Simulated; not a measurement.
## From barrier to diffusion: Si in Al

Method: DFT PBE, scalar-relativistic, plane waves, PAW. Settings: 420 eV cutoff, 3×3×3 k-mesh, Gaussian smearing of 0.10 eV, no spin polarisation.

Host crystal, relaxed:

```cif
data_structure
_symmetry_space_group_name_H-M 'P 1'
_symmetry_Int_Tables_number 1
_cell_length_a 2.8579
_cell_length_b 2.8579
_cell_length_c 2.8579
_cell_angle_alpha 60.000
_cell_angle_beta 60.000
_cell_angle_gamma 60.000
_cell_volume 16.50
loop_
_atom_site_label
_atom_site_type_symbol
_atom_site_fract_x
_atom_site_fract_y
_atom_site_fract_z
_atom_site_occupancy
Al1 Al 0.00000 0.00000 0.00000 1
```

In a supercell of 27 host sites, Si trades places with a neighbouring Al vacancy, moving 2.74 Å. Climbing-image nudged elastic band at fixed cell; the order of the saddle wasn't checked, and the small cell leaves errors of about a tenth of an eV.

```
image path (Å) E − E(0) (eV)
    0      0.00          0.000
    1      0.48          0.095
    2      0.96          0.327
    3      1.44          0.447
    4      1.91          0.327
    5      2.39          0.095
    6      2.87          0.000
```

Problem. What are the barriers forward and back, and what attempt frequency does the shape suggest?

Solution. Forward 0.45 eV, back 0.45 eV, the ends being level. For a sinusoidal profile E_b sin²(πx/l), with the Si atom alone moving, ν = (1/l)√(E_b/2m) = 3.2×10¹² s⁻¹, within an order of magnitude of the customary 10¹³ s⁻¹; a true prefactor needs the vibrations at the minimum and at the saddle.

Problem. With ν = 10¹³ s⁻¹, how often does the exchange happen at 300, 600 and 1000 K once atom and vacancy are neighbours, taking the host as solid throughout? Does that give the diffusivity?

Solution. k = ν exp(−E_b/k_BT):
| T (K) | k (1/s) | wait (s) |
| --- | --- | --- |
| 300 | 3.1×10⁵ | 3.3×10⁻⁶ |
| 600 | 1.8×10⁹ | 5.7×10⁻¹⁰ |
| 1000 | 5.6×10¹⁰ | 1.8×10⁻¹¹ |

No. The atom can jump only when a vacancy is beside it, so where vacancies are thermal the activation energy of diffusion adds the vacancy's formation energy less any binding to Si; where doping, quenching or off-stoichiometry fixes their number, it doesn't. And repeated exchanges only swap the two back and forth: Si gets on when the vacancy moves round it by other jumps, which the correlation factor counts. An error of 0.1 eV in the barrier changes k by a factor of 48 at 300 K and 3.2 at 1000 K.

Cost: 1 run of about 12 core-minutes, on Arm Neoverse V2 (shared hosts).